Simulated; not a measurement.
Runs of the program on ZrO2. The structure is tetragonal, space group P4_2/nmc (No. 137). The conventional cell has a = 3.596 Å, b = 3.596 Å, c = 5.177 Å, α = 90.00°, β = 90.00°, γ = 90.00°. Zr (site symmetry -4m2) has 8 O at 2.08 to 2.37 Å as nearest neighbours. O (site symmetry 2mm) has 4 Zr at 2.08 to 2.37 Å as nearest neighbours.

```tsv
task	level	cell	points for each segment of the path	gap on the mesh (eV)	pressure (GPa)	relaxed volume (Å³/atom)	largest force (eV/Å)
band structure	PBEsol	as given	14	3.95	(d)	-	0.06
band structure	LDA	as given	14	(b)	-7.5	-	0.08
relaxation of cell and atoms	PBEsol	relaxed	-	4.00	0.0	(a)	-
relaxation of cell and atoms	RPBE+D3(BJ)	relaxed	-	4.04	0.0	10.38	-
relaxation of cell and atoms	BLYP+D4	relaxed	-	(c)	0.0	11.55	-
```

Alike in all rows: potentials or basis built-in PAW; no spin polarisation; k mesh 7 × 7 × 5; cutoff (eV) 420; smearing fermi-dirac 0.05 eV.

Task: Estimate the missing entries.

Result: (a) 11.09; (b) 3.91; (c) 4.09; (d) -2.0.

Caveats: the PAW data sets come from PBE, with cores solved anew for the run's functional, which leaves a small shift of forces and pressure; odd divisions of the mesh miss points on the zone boundary, where band edges often lie, so the gap on the mesh can be too wide (some runs); the plane-wave basis is chosen anew once the cell has moved, so the energies of steps on either side of that aren't comparable (some runs).

A k mesh can miss the band edges, and the runs leave out spin-orbit coupling on Zr.

Runs at the PBE level aren't shown here.

Wall-clock times with 6 atoms in the input: LDA band structure, 1.7 s; PBEsol band structure, 1.8 s; PBEsol cell relaxation, 3.5 s; RPBE+D3(BJ) cell relaxation, 7.7 s; BLYP+D4 cell relaxation, 9.1 s. They ran on 2 threads of AMD EPYC 9R45 (Zen 5) or Intel Xeon 6975P-C (Granite Rapids). This isn't a like-for-like benchmark. The hosts were shared, so the times are rough. The program was a development build.
